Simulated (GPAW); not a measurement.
Ti3In in GPAW: the effect of target pressure

Crystal: Ti3In.

```
In Ti
1.0
     0.00000    3.32106    3.32106
     3.32106    0.00000    3.32106
     3.32106    3.32106    0.00000
In Ti
1 3
Direct
  0.50000 0.50000 0.50000
  0.25000 0.25000 0.25000
  0.00000 0.00000 0.00000
  0.75000 0.75000 0.75000
```

The cell comes from a database or a generator and needn't be the stable form of this composition.

Alike in all runs:

```yaml
Program: GPAW 26.7.0
Task: relaxation of cell and atoms
Functional: PBEsol
Potentials_or_basis: PAW data sets generated in the run's folder for this functional
Cutoff: 600 eV
Basis: pw
k_mesh: 6 × 6 × 6
Occupations: fermi-dirac, width 0.05 eV
Spin: no spin polarisation
```

Each run relaxes the cell or the atoms first.

```csv
target pressure,target pressure,relaxed volume (Å³/atom)
0 GPa,-,17.33
2 GPa,2 GPa,?
5 GPa,5 GPa,16.67
10 GPa,10 GPa,16.11
20 GPa,20 GPa,15.20
30 GPa,30 GPa,14.50
```

Question: What does the run with target pressure 2 GPa give?

Answer: Relaxed volume 17.05 Å³/atom.

Worked out: In Murnaghan's law V^(-B') rises as a straight line in P. The other rows fit best with B' = 3.7, V0 = 17.33 Å³/atom and B0 = 119 GPa, which gives 17.05 Å³/atom at 2 GPa, against the run's 17.05.

Caveats: the real-space grid changes only in steps as the cell moves; the volume moved by over 15 % at a fixed basis, so the end points are rough (some runs).

Cost: 6 timed runs behind this (PBEsol cell relaxation; inputs of 4 atoms) needed 2.2 to 2.9 min of wall time each (median 2.4 min), on one thread of Arm Neoverse V2. The hosts were shared, so the times are rough.
